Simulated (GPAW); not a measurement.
The system is Al.

```
CELL_PARAMETERS angstrom
2.82449 0.00000 0.00000
-0.88084 2.49445 0.00000
-0.87938 -1.36374 2.28174
ATOMIC_POSITIONS crystal
Al 0.00000 0.00000 0.00000
```

This isn't the form of Al at room conditions, which is fcc.

The cell isn't the ideal one: cell sheared at random, sigma 0.03, atoms nudged by 0.01 Å.

```yaml
Program: GPAW 26.7.0
Task: relaxation of cell and atoms
Functional: revPBE
Dispersion: D3
Potentials_or_basis: the program's PAW data sets (release 1.2.1) made for this functional
Cutoff: 600 eV
Basis: pw
k_mesh: 8 × 9 × 8
Occupations: fermi-dirac, width 0.05 eV
Spin: no spin polarisation
```

At the start: pressure 1.4 GPa; volume 16.08 Å³/atom.

Task: Where does the relaxation end?

Result: Over 28 steps the energy falls by 137.7 meV/atom and the volume is 16.02 Å³/atom (-0.3 %); space group Fmmm (No. 69, to 0.05 Å).

The path:
```
step  energy change (eV)  largest force (eV/Å)  pressure (GPa)  volume (Å³)
   1              0.0000                0.0000            1.43        16.08
   2             -0.0078                0.0000            0.74        16.18
   3             -0.0207                0.0000           -0.68        16.39
   4             -0.0346                0.0000           -1.66        16.64
   5             -0.0409                0.0000           -1.43        16.61
   6             -0.0700                0.0000            0.67        16.23
   7             -0.0747                0.0000            0.44        16.25
   8              0.2611                0.0000            8.71        16.94
   9             -0.0901                0.0000           -0.63        16.46
  10             -0.0911                0.0000           -0.59        16.44
  11             -0.0945                0.0000           -0.21        16.31
  12              0.1807                0.0000           20.97        14.39
  13             -0.0975                0.0000            0.08        16.20
  14             -0.0998                0.0000            0.39        16.12
  15             -0.1246                0.0000            0.98        15.88
  16             -0.1231                0.0000            2.11        15.69
  17             -0.1295                0.0000            1.95        15.70
  18             -0.1327                0.0000            1.45        15.82
  19             -0.1353                0.0000           -0.89        16.23
  20             -0.1361                0.0000           -0.12        16.07
  21             -0.1364                0.0000            0.18        16.01
  22             -0.1365                0.0000            0.24        15.99
  23             -0.1369                0.0000            0.13        16.00
  24              0.2536                0.0000           11.60        16.36
  25             -0.1374                0.0000           -0.27        16.07
  26             -0.1375                0.0000           -0.20        16.06
  27             -0.1376                0.0000           -0.12        16.05
  28             -0.1377                0.0000            0.00        16.02
```

Final structure:
```
Al
1.0
     2.81189   -0.30586    0.38251
    -1.13973    2.54776   -0.35800
    -0.42590   -1.47845    2.42069
Al
1
Cartesian
  0.0000 0.0000 0.0000
```

Caveat: the real-space grid changes only in steps as the cell moves; pairwise dispersion overbinds metals, which lowers pressure and volume.

Timing: the revPBE+D3 cell relaxation behind this needed 5.7 min (wall time) on one thread of Arm Neoverse V2. The host was shared, so the time is rough.
